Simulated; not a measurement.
## SnTe: the effect of functional

The system is SnTe.

```xyz
2
Lattice="0.0000 3.6351 3.6351 3.6351 0.0000 3.6351 3.6351 3.6351 0.0000" Properties=species:S:1:pos:R:3 pbc="T T T"
Te    1.8175    1.8175    1.8175
Sn    0.0000    0.0000    0.0000
```

Measurements of this composition are mostly on another form, of space group No. 225.

The cell isn't the ideal one: volume scaled by 1.02.

Alike in all runs:

* Program: an electronic-structure code
* Task: single point
* Potentials or basis: all-electron LAPW, scalar-relativistic
* Cutoff: 186 eV (chosen from the basis error)
* Basis error allowed: 0.001 eV/atom
* k mesh: 7 × 7 × 7
* Occupations: fermi-dirac, width 0.05 eV
* Spin: no spin polarisation

**Question.** One run gave: gap on the mesh 0.45 eV; pressure -1.0 GPa. Which functional did it use?
A. r2SCAN
B. LDA
C. PBEsol

**Answer.** A.

```tsv
functional	gap on the mesh (eV)	pressure (GPa)
LDA	0.30	-2.6
PBEsol	0.33	-1.8
r2SCAN	0.45	-1.0
```

Caveats: spin-orbit coupling is left out, which moves the levels of the heavy elements; an odd mesh through Γ misses points on the zone boundary, where band edges often lie.

Wall times with 2 atoms in the input: PBEsol single point, 9.3 s; LDA single point, 10 s; r2SCAN single point, 14 s. They ran on one thread of Intel Xeon Platinum 8375C (Ice Lake). Each time covers all that its run computed. The hosts were shared, so the times are rough. The program was a development build.
